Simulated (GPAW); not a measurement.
Crystal: CuO.

```
Cu O
1.0
     4.16094    0.00000    0.00000
     0.00000    4.16094    0.00000
     0.00000    0.00000    3.88764
Cu O
3 3
Direct
  0.50000 0.00000 0.50000
  0.00000 0.50000 0.50000
  0.00000 0.00000 0.00000
  0.00000 0.00000 0.50000
  0.50000 0.00000 0.00000
  0.00000 0.50000 0.00000
```

Measurements of this composition are mostly on another form, of space group No. 15.

```yaml
Program: GPAW 26.7.0
Task: relaxation of cell and atoms
Functional: PBE
Potentials_or_basis: GPAW PAW data sets (gpaw-data 1.2.1)
Cutoff: 800 eV
Basis: pw
k_mesh: 4 × 4 × 4
Occupations: fermi-dirac, width 0.05 eV
Spin: no spin polarisation
```

At the start: pressure 3.8 GPa; volume 11.22 Å³/atom.

Q: How do energy, volume and symmetry change on relaxing?

A: Over 9 steps the energy falls by 4.7 meV/atom and the volume is 11.59 Å³/atom (+3.3 %); space group P4/mmm (No. 123, to 0.05 Å).

Step by step:
| step | energy change (eV) | largest force (eV/Å) | pressure (GPa) | volume (Å³) |
| --- | --- | --- | --- | --- |
| 1 | 0.0000 | 0.0000 | 3.77 | 67.31 |
| 2 | -0.0035 | 0.0000 | 3.45 | 67.44 |
| 3 | -0.0241 | 0.0000 | 0.23 | 68.80 |
| 4 | -0.0244 | 0.0000 | 0.12 | 68.86 |
| 5 | -0.0251 | 0.0000 | -0.12 | 69.00 |
| 6 | -0.0262 | 0.0000 | -0.37 | 69.20 |
| 7 | -0.0277 | 0.0000 | -0.54 | 69.45 |
| 8 | -0.0284 | 0.0000 | -0.40 | 69.57 |
| 9 | -0.0284 | 0.0000 | -0.14 | 69.52 |

Final structure:
```yaml
crystal:
  lattice:
    - [4.22352, 0.00000, 0.00000]
    - [0.00000, 4.22352, 0.00000]
    - [0.00000, 0.00000, 3.89699]
  atoms:
    - { symbol: Cu, position: [0.50000, 0.00000, 0.50000] }
    - { symbol: Cu, position: [0.00000, 0.50000, 0.50000] }
    - { symbol: Cu, position: [0.00000, 0.00000, 0.00000] }
    - { symbol: O, position: [0.00000, 0.00000, 0.50000] }
    - { symbol: O, position: [0.50000, 0.00000, 0.00000] }
    - { symbol: O, position: [0.00000, 0.50000, 0.00000] }
```

Caveat: the k mesh is coarse (spacing up to 0.40 Å⁻¹), so the values aren't converged; with this Cu data set, volumes or pressures lay over 1.5 % or 2 GPa off other programs in two to four cells of ten; the real-space grid changes only in steps as the cell moves; an odd number of electrons without spin polarisation forces a metal; a magnetic or distorted state may lie lower; the run has no spin polarisation.

Run time: the PBE cell relaxation behind this (6 atoms in its input) took 12 min of wall time on one thread of Arm Neoverse V1. The host was shared with other jobs, which can slow a run.
